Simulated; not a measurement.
**SnO2: Nb on a Sn site**

Level of theory: PBE, collinear spin where a state has unpaired electrons to hold, scalar-relativistic; plane waves to 420 eV (PAW set soft_2), k-mesh 3×3×3.

The relaxed host crystal (Kohn–Sham gap 0.68 eV over the whole zone):

```
Sn O
1.0
     4.82719    0.00000    0.00000
     0.00000    4.82719    0.00000
     0.00000    0.00000    3.23815
Sn O
2 4
Cartesian
  2.4136 2.4136 1.6191
  0.0000 0.0000 0.0000
  0.9337 3.8935 1.6191
  3.8935 0.9337 1.6191
  1.4799 1.4799 0.0000
  3.3473 3.3473 0.0000
```

Supercell of 24 atoms, rows of the matrix [[-1,1,0],[-1,-1,0],[1,0,2]] times the cell vectors; Nb on a Sn site at (0.500, 0.500, 0.500) in fractions of the cell above. Atoms are relaxed at the host's cell; charged cells sit in a uniform background. The cell loses 1 of its 8 Sn, so this is a heavily doped crystal.

Distances from the Nb atom (Å), by shell of the perfect crystal:

```csv
shell,perfect crystal,charge +1,charge 0
6 O,2.09,2.02 (2.01 to 2.05),2.04 (2.03 to 2.05)
```

```csv
charge,moment of the cell (μB),moment on Nb (μB),gap of the cell on the mesh (eV),carriers
+1,0.00,0.00,1.19,none in the bands
0,0.58,0.24,0.00,in a band of the host or near its edge
```

On this mesh the host's own supercell has a gap of 0.68 eV.

At charge 0 a carrier lies in a band of the host or at its edge (levels aligned by the semicore states), so it isn't shown to be bound to the defect (semilocal functionals spread carriers too far and can miss a bound one), and no level is taken from that state.

No formation energy is given for the neutral state, since the neutral cell holds a carrier in a band.

No transition between neighbouring charges can be given. At the conduction band bottom the charges +1 and 0 tie once band filling is counted. Lowest charge for a Fermi level at the valence band top: +1, at mid gap: +1 (among the charges +1, 0). With the Fermi level at the valence band top the state +1 costs -4.54 eV, and -4.20 eV with the Fermi level at mid gap, which lies 0.34 eV above the valence band top; atoms are taken from and to the elements' standard states, where compounds of them would form first, so a negative cost isn't reached.

Caveats: semilocal functionals make gaps too small, which shifts levels too; small supercell, so energies and levels can be off by tenths of an eV; the atoms kept the symmetry of the start, so a distorted state could lie lower.

Run times: 6 of the runs behind this took 2.3 to 45 s of wall time each (median 11 s), on 8 threads of Arm Neoverse V2. Among them: PBE single point (24 atoms), 3.2 s; PBE cell relaxation (6 atoms), 8.3 s; PBE relaxation (2 runs, 24 atoms), 14 to 45 s each; PBE phonon run, 30 s. Launch command: `dft run input.yaml --threads 8 --pin off --max-ram 16384MiB --backend cpu --events-out ev --progress --plain --runs-dir out`. This isn't a like-for-like benchmark. The machines were shared, so the times are rough. The program was a development build.
